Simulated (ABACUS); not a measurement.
Crystal: CoBiO3.

```
Bi Co O
1.0
     3.72444    0.00000    0.00000
     0.00000    3.72444    0.00000
     0.00000    0.00000    4.02083
Bi Co O
1 1 3
Direct
  0.00000 0.00000 0.05096
  0.50000 0.50000 0.62281
  0.00000 0.50000 0.69608
  0.50000 0.50000 0.16257
  0.50000 0.00000 0.69608
```

The cell is a database's computed one.

* Program: ABACUS 3.10.1
* Task: single point
* Functional: PBE
* Potentials or basis: PseudoDojo NC SR 0.4.1 PBE standard
* Cutoff: 1320 eV
* Density cutoff: 5279 eV
* Basis: plane waves
* k mesh: 7 × 7 × 7
* Occupations: fermi-dirac, width 0.05 eV
* Spin: collinear spin, ferromagnetic start
* Starting moments: [0.0, 2.0, 0.0, 0.0, 0.0] μB

On this cell: pressure 6.9 GPa; largest force 0.355 eV/Å; net moment 0.38 μB per cell; band gap on the k mesh none (metal or under the smearing width).

The same run follows on a disturbed copy (atoms moved at random, drawn with an rms of 0.05 Å):

```
CELL_PARAMETERS angstrom
3.72444 0.00000 0.00000
0.00000 3.72444 0.00000
0.00000 0.00000 4.02083
ATOMIC_POSITIONS crystal
Bi 0.99904 0.99579 0.04354
Co 0.50315 0.50186 0.62997
O 0.00124 0.49914 0.69595
O 0.49672 0.50000 0.16752
O 0.49047 0.00282 0.69774
```

Problem. What changes?

Solution. The energy (extrapolated to zero smearing) moves by +8.9 meV/atom; pressure 9.1 GPa; largest force 0.823 eV/Å; net moment 0.81 μB per cell; band gap on the k mesh none (metal or under the smearing width).

Forces on the atoms (eV/Å):
```
Bi   0.030  0.069  0.820
Co  -0.251 -0.048 -0.453
O   -0.022  0.037 -0.042
O   -0.011  0.050 -0.193
O    0.255 -0.109 -0.131
```

Stress tensor (GPa, compression positive):
```
 9.67 -0.03 -0.08
-0.03  9.24  0.40
-0.08  0.40  8.40
```

Caveats: spin-orbit coupling is left out, which moves the levels of the heavy elements; semilocal functionals often make such compounds metallic where correlation or magnetic order opens a gap, which also shifts bond lengths; a cell with one magnetic atom can't hold antiferromagnetic order, which such compounds often take (some runs).

Cost: of two timed runs behind this (PBE single point; inputs of 5 atoms), the shorter took 85 s of wall time and the longer 9.7 min, on 4 MPI ranks of Intel Xeon Platinum 8259CL (Skylake/Cascade Lake). Launch command: `OMP_NUM_THREADS=1 mpirun -np 4 abacus > log`. The hosts were shared with other jobs, which can slow a run.
